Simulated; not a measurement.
Input and command of a calculation (plane waves; scalar-relativistic PAW potentials unless the input names others):

```yaml
crystal:
  lattice:
    - [3.3787240389, 0.0, 0.0]
    - [-1.6893620195, 2.9260608501, 0.0]
    - [0.0, 0.0, 2.67968]
  atoms:
    - { symbol: Mg, position: [0.0, 0.0, 0.0] }
    - { symbol: O, position: [0.3333333333, 0.6666666667, 0.5] }
basis:
  ecutwfc: 500
kpoints:
  mp_grid: { grid: [9, 9, 8] }
hamiltonian:
  xc: r2scan
scf:
  occupations: { method: gaussian, width: 0.05 }
  max_iter: 75
output:
  forces: true
  eigenvalues: true
  stress: true
total_charge: 10
```

```bash
dft run input.yaml --threads 1 --pin off --max-ram 1228MiB --backend cpu --events-out ev --progress --plain --runs-dir out
```

Abridged log:
```
Basis set: ecut = 500 eV, 669 PW (Γ), exchange–correlation on 100×100×80 points (64 copies of the dense FFT grid, shifted against one another)
Bands: 7, of which v1, the nominal top of the filled ones, is band 3 counted from 1 (2 counted from 0)
Symmetry: 12 space group operations
k-points: 60 of 648 (time reversal used)
SCF iter   1: F=—  HF=-2409.877315 eV  |F-HF|=—  |Δ(HF+E_count)|=         —  Δρ=8.66e-1  dr2=1.48e2  dr2_τ=8.23e0  ethr=1.77e-3  ⟨swp⟩=8.4  Hψ=5038  notcnv=0
SCF iter   2: F=—  HF=-2307.342833 eV  |F-HF|=—  |Δ(HF+E_count)|=    1.03e2  Δρ=5.04e-1  dr2=3.91e1  dr2_τ=1.02e-1  ethr=1.77e-3  ⟨swp⟩=4.0  Hψ=1660  notcnv=0
SCF iter   3: F=—  HF=-2283.298211 eV  |F-HF|=—  |Δ(HF+E_count)|=    2.40e1  Δρ=3.99e-1  dr2=6.76e0  dr2_τ=2.17e-1  ethr=1.77e-3  ⟨swp⟩=4.0  Hψ=1500  notcnv=0  defer=10
SCF iter   4: F=—  HF=-2283.656155 eV  |F-HF|=—  |Δ(HF+E_count)|=   3.58e-1  Δρ=2.52e-1  dr2=2.62e0  dr2_τ=6.25e-3  ethr=1.77e-3  ⟨swp⟩=3.0  Hψ=1452  notcnv=0
SCF iter   5: F=—  HF=-2283.396102 eV  |F-HF|=—  |Δ(HF+E_count)|=   2.60e-1  Δρ=2.68e-1  dr2=2.99e0  dr2_τ=7.10e-3  ethr=1.77e-3  ⟨swp⟩=3.3  Hψ=1036  notcnv=0
SCF iter   6: F=—  HF=-2282.931531 eV  |F-HF|=—  |Δ(HF+E_count)|=   4.65e-1  Δρ=1.04e-1  dr2=4.53e-1  dr2_τ=4.54e-1  ethr=1.77e-3  ⟨swp⟩=4.6  Hψ=1263  notcnv=0
SCF iter   7: F=—  HF=-2283.079773 eV  |F-HF|=—  |Δ(HF+E_count)|=   1.48e-1  Δρ=1.09e-1  dr2=4.97e-1  dr2_τ=2.50e-2  ethr=1.77e-3  ⟨swp⟩=3.0  Hψ=883  notcnv=0
SCF iter   8: F=—  HF=-2283.023883 eV  |F-HF|=—  |Δ(HF+E_count)|=   5.59e-2  Δρ=9.37e-2  dr2=3.65e-1  dr2_τ=9.00e-3  ethr=1.77e-3  ⟨swp⟩=3.0  Hψ=779  notcnv=0
   ...
SCF iter  53: F=-2283.030261 eV  HF=-2283.030553 eV  |F-HF|=2.91e-4  |Δ(HF+E_count)|=   1.61e-5  Δρ=2.96e-3  dr2=3.62e-4  dr2_τ=7.81e-7  ethr=8.80e-8  ⟨swp⟩=2.0  Hψ=600  notcnv=0  recentre
SCF iter  54: F=-2283.030305 eV  HF=-2283.030541 eV  |F-HF|=2.35e-4  |Δ(HF+E_count)|=   1.18e-5  Δρ=2.67e-3  dr2=2.94e-4  dr2_τ=6.13e-7  ethr=8.80e-8  ⟨swp⟩=2.1  Hψ=609  notcnv=0
SCF iter  55: F=-2283.030000 eV  HF=-2283.030521 eV  |F-HF|=5.21e-4  |Δ(HF+E_count)|=   1.98e-5  Δρ=4.29e-3  dr2=7.64e-4  dr2_τ=1.57e-6  ethr=8.80e-8  ⟨swp⟩=4.1  Hψ=1127  notcnv=0  recentre
SCF iter  56: F=-2283.030271 eV  HF=-2283.030510 eV  |F-HF|=2.39e-4  |Δ(HF+E_count)|=   1.12e-5  Δρ=2.93e-3  dr2=3.56e-4  dr2_τ=8.63e-7  ethr=8.80e-8  ⟨swp⟩=3.0  Hψ=713  notcnv=0
SCF iter  57: F=-2283.030440 eV  HF=-2283.030504 eV  |F-HF|=6.32e-5  |Δ(HF+E_count)|=   6.10e-6  Δρ=1.52e-3  dr2=9.56e-5  dr2_τ=2.29e-7  ethr=8.80e-8  ⟨swp⟩=2.4  Hψ=624  notcnv=0
SCF iter  58: F=-2283.030499 eV  HF=-2283.030514 eV  |F-HF|=1.51e-5  |Δ(HF+E_count)|=   9.97e-6  Δρ=6.10e-5  dr2=1.44e-7  dr2_τ=4.46e-8  ethr=8.80e-8  ⟨swp⟩=2.6  Hψ=657  notcnv=0
SCF iter  59: F=-2283.030499 eV  HF=-2283.030503 eV  |F-HF|=4.55e-6  |Δ(HF+E_count)|=   1.03e-5  Δρ=8.22e-5  dr2=2.95e-7  dr2_τ=3.82e-8  ethr=2.40e-9  ⟨swp⟩=2.5  Hψ=825  notcnv=0
SCF iter  60: F=-2283.030499 eV  HF=-2283.030499 eV  |F-HF|=7.29e-7  |Δ(HF+E_count)|=   4.74e-6  Δρ=2.09e-5  dr2=2.40e-8  dr2_τ=1.51e-8  ethr=1.67e-9  ⟨swp⟩=6.2  Hψ=4222  notcnv=0
SCF 1 converged in 60 iterations: F = -2283.030499 eV  dr2 = 2.40e-8
Following the negative reading down, search 1: the free energy F (with its fill's electron-count term) along its direction. At the converged state itself: F - F(close) = +1.273e-11 eV
  point 1 (+, 4.0e-4 eV away): F - F(close) = +5.609e-2 eV
  point 2 (-, 4.0e-4 eV away): F - F(close) = +5.043e-2 eV
The SCF converged. Along the directions that its mixing steps explored, a Ritz value of the dielectric operator 1 − χ₀K read negative at each of the last 4 readings (its real part and the size of its imaginary part sum to between -609 and -32).
The result is that of the SCF whose close was followed: no lower state was reached; 0 iterations were spent on what was left
SCF converged after 60 iterations
an eigenvalue changes by more than its tolerance at the iteration that met the thresholds in force: at the last check that was made one still changed by 52.75 meV, over its tolerance of 10.00 meV (output.eigenvalues, Limitations)
Free energy (F): -2283.030499 eV
Harris-Foulkes:  -2283.030499 eV  (|F-HF|=7.29e-7)
Internal energy: -2282.953839 eV  (E = F + TS)
E sigma→0 (E₀):  -2282.992169 eV
Entropy (-TS):   -0.076661 eV (-38.330 meV/atom)
Fermi energy:    -57.711883 eV
--- Forces (eV/Å), atoms counted from 1 ---
  atom   1  Mg     0.00000000     0.00000000     0.00000000
  atom   2  O      0.00000000     0.00000000     0.00000000
--- Stress (GPa, compression-positive) ---
     -258.488306       0.000000       0.000000
        0.000000    -258.488306       0.000000
        0.000000       0.000000      15.823438
  P = ⅓ Tr σ = -167.0511 GPa (-1670.511 kbar)
```

**Question.** What is wrong with this input?

**Answer.** The fault is a net charge on a solid that should be neutral, 10 electrons a cell too few, offset by a uniform background, so that energy and pressure hang on that convention (total_charge: not typed → 10, the first being the value of the sound run). Setting it back cures it. The run converged all the same, with a total energy on another zero, pressure -167.05 GPa (with the neutralising background of the charged cell), largest force 0.000 eV/Å, no gap on the mesh, so convergence alone doesn't show that an input is right. A reference run from the same start on usual settings converged with pressure -22.89 GPa, largest force 0.000 eV/Å, gap on the mesh 0.91 eV.

Run times: 3 timed runs behind this (inputs of 2 atoms) took 4.7 to 30 s of wall time each, on one thread (processor not recorded). The program was a development build.
